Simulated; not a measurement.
What a change of settings does to a run on RbAu

The cell comes from COD entry 1517938, which wasn't checked; take it as a given geometry. The listed cell was then made from it by scaling, straining or moving an atom.

First run: DFT, r2SCAN, all-electron LAPW, scalar-relativistic.

Command: `dft run input.yaml --threads 1 --pin off --max-ram 2048MiB --backend cpu --events-out ev --progress --plain --runs-dir out` The run took 35 s on 1 thread of Intel(R) Xeon(R) Platinum 8488C (Sapphire Rapids), with other jobs on the host.

```yaml
crystal:
  lattice:
    - [4.1519272369, 0.0, 0.0]
    - [0.0, 4.1519272369, 0.0]
    - [0.0, 0.0, 4.1519272369]
  atoms:
    - { symbol: Rb, position: [0.5, 0.5, 0.5] }
    - { symbol: Au, position: [0.0, 0.0, 0.0] }
kpoints:
  mp_grid: { grid: [8, 8, 8] }
scf:
  occupations: { method: fermi_dirac, width: 0.05 }
hamiltonian:
  xc: r2scan
  pseudopotentials: { kind: all_electron, lapw: { basis_error: 0.001 } }
output:
  forces: true
  stress: true
relax:
  f_tol: 0.005
  max_steps: 80
  cell: {}
```

Result: converged; relaxed volume 34.321 Å³/atom; 23 SCF iterations in all.

No spin–orbit coupling, which matters for the heavy atoms here.

The input is then changed:

```diff
@@ -11,4 +11,6 @@
 scf:
   occupations: { method: fermi_dirac, width: 0.05 }
+  convergence: { dr2_threshold: 1.0e-08 }
+  lower_state_search: light
 hamiltonian:
   xc: r2scan
```

(1) What does the second run give?

Answers

(1) It converged; energy at zero smearing 0.0 meV/atom from the first run; relaxed volume 34.320 Å³/atom; 26 SCF iterations in all.
